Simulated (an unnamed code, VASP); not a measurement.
**One calculation of CuAu3, two programs**

Contents of INCAR:

```
SYSTEM = CuAu3
PREC = Accurate ; ENCUT = 520
EDIFF = 1E-6 ; ISMEAR = 0
SIGMA = 0.1 ; LREAL = .False.
LASPH = .True. ; NELM = 80
ALGO = Fast ; ISIF = 2
LWAVE = .False. ; LCHARG = .False.
GGA = PE ; NBANDS = 30
```

Contents of KPOINTS:

```
Automatic mesh
0
Gamma
  10 10 10
  0 0 0
```

POSCAR

```
CuAu3
1.0
    4.1144444000      0.0000000000      0.0000000000
    0.0000000000      3.9950444000      0.0000000000
    0.0000000000      0.0000000000      4.1144444000
Cu Au
1 3
Direct
    0.0000000000      0.0225482682      0.0000000000
    0.0000000000      0.4986910134      0.5000000000
    0.5000000000     -0.0199302951      0.5000000000
    0.5000000000      0.4986910134      0.0000000000
```

Input for the unnamed code:

```yaml
crystal:
  lattice:
    - [4.1144444, 0.0, 0.0]
    - [0.0, 3.9950444, 0.0]
    - [0.0, 0.0, 4.1144444]
  atoms:
    - { symbol: Cu, position: [0.0, 0.0225482682, 0.0] }
    - { symbol: Au, position: [0.0, 0.4986910134, 0.5] }
    - { symbol: Au, position: [0.5, -0.0199302951, 0.5] }
    - { symbol: Au, position: [0.5, 0.4986910134, 0.0] }
basis:
  ecutwfc: 420
kpoints:
  mp_grid: { grid: [10, 10, 10] }
hamiltonian:
  xc: pbe
scf:
  occupations: { method: gaussian, width: 0.1 }
output:
  forces: true
  stress: true
  eigenvalues: true
```

Alike in both runs: task single point; functional PBE; k mesh 10 × 10 × 10; occupations gaussian, width 0.1 eV; no spin polarisation.

|  | VASP | unnamed code |
| --- | --- | --- |
| version | VASP 6.6.1 | unnamed code |
| potentials or method | VASP PAW PBE potentials, release 64 (Cu, Au) | scalar-relativistic, plane waves, PAW |
| plane-wave cutoff (eV) | 520 | 420 |
| valence electrons in the cell | 44 | 76 |

|  | VASP | unnamed code | unnamed code less VASP |
| --- | --- | --- | --- |
| gap on the k mesh at the Fermi level (eV) | none | none | - |
| pressure (GPa) | -2.4 | -2.1 | +0.25 |
| largest component of the traceless stress (GPa) | 0.66 | 0.67 | +0.002 |
| rms of the force components (eV/Å) | 0.198 | 0.200 | +0.0013 |

Atom by atom the forces differ by 0.002 eV/Å (rms over components). A gap of «none» marks a metal or a gap that the smearing closes. The functional is the same, so the differences come from potentials, cutoffs and numerics. The two sets of potentials don't hold the same shells in valence.

The runs have no spin-orbit coupling, so splittings on Au are missing.

How long it took:

|  | unnamed code | VASP |
| --- | --- | --- |
| wall time | 55 s | not given |
| run on | 1 thread | 1 core |
| processor | not recorded | AMD EPYC 9R45 (Zen 5) |
| launch command | `dft run input.yaml --threads 1 --pin off --max-ram 1331MiB --backend cpu --events-out ev --progress --plain --runs-dir out` | `mpirun -np 1 vasp_std > vasp.out` |

Each run was timed once on a shared host, so it is rough. A time includes anything else that the run computed. The unnamed code was a development build. These times show the scale of the cost.
